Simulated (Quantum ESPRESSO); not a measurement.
**P2Ru under changes of volume**

One of the cells (14.424 Å³/atom); the others are scaled copies at fixed shape and fractional positions:

```
CELL_PARAMETERS angstrom
5.11690 0.00000 0.00000
0.00000 5.89150 0.00000
0.00000 0.00000 2.87090
ATOMIC_POSITIONS crystal
Ru 0.50000 0.50000 0.50000
Ru 0.00000 0.00000 0.00000
P 0.33830 0.87270 0.50000
P 0.66170 0.12730 0.50000
P 0.83830 0.62730 0.00000
P 0.16170 0.37270 0.00000
```

* Program: Quantum ESPRESSO 7.5
* Functional: LDA
* Potentials or basis: GBRV 1.5 LDA
* Cutoff: 612 eV
* Density cutoff: 4898 eV
* k mesh: 5 × 5 × 9
* Occupations: fermi-dirac, width 0.05 eV
* Spin: no spin polarisation

| volume (Å³/atom) | energy over the lowest point (meV/atom) | pressure (GPa) | gap on the mesh (eV) |
| --- | --- | --- | --- |
| 13.559 | 14.14 | 9.1 | 0.63 |
| 13.847 | 2.57 | 3.8 | 0.63 |
| 14.136 | 0.00 | -1.0 | 0.64 |
| 14.424 | 5.49 | -5.2 | 0.64 |
| 14.713 | 18.15 | -8.9 | 0.63 |
| 15.001 | ? | ? | ? |
| 15.290 | 61.94 | -15.3 | 0.60 |

**Question.** What does the run at 15.001 Å³/atom give?

**Answer.** Energy over the lowest point 37.20 meV/atom; pressure -12.3 GPa; gap on the mesh 0.61 eV.

Worked out: A Birch-Murnaghan fit of order 3 (a polynomial in V^(-2/3)) to the other rows has its minimum at 14.08 Å³/atom with B0 = V·E''(V) = 223 GPa and B' = 4.6 at fixed shape and positions, which overstates the stiffness. It gives 37.16 meV/atom at 15.001 Å³/atom, against the run's 37.20, and -dE/dV = -12.2 GPa, against -12.3. A parabola through the other rows of the gap, of slope -0.759 eV per unit of ln V there, gives 0.62 eV, against the run's 0.61.

Energies are extrapolated to zero smearing.

Caveats: an odd mesh through Γ misses points on the zone boundary, where band edges often lie. Spin-orbit coupling on Ru is left out.

Cost: 7 timed runs behind this (LDA single point; inputs of 6 atoms) took 62 to 70 s of wall time each (median 65 s), on 2 MPI ranks of Arm Neoverse V1. Launch command: `OMP_NUM_THREADS=1 mpirun -n 2 pw.x -nk 2 -in pw.in > pw.out`. The hosts were shared with other jobs, which can slow a run.
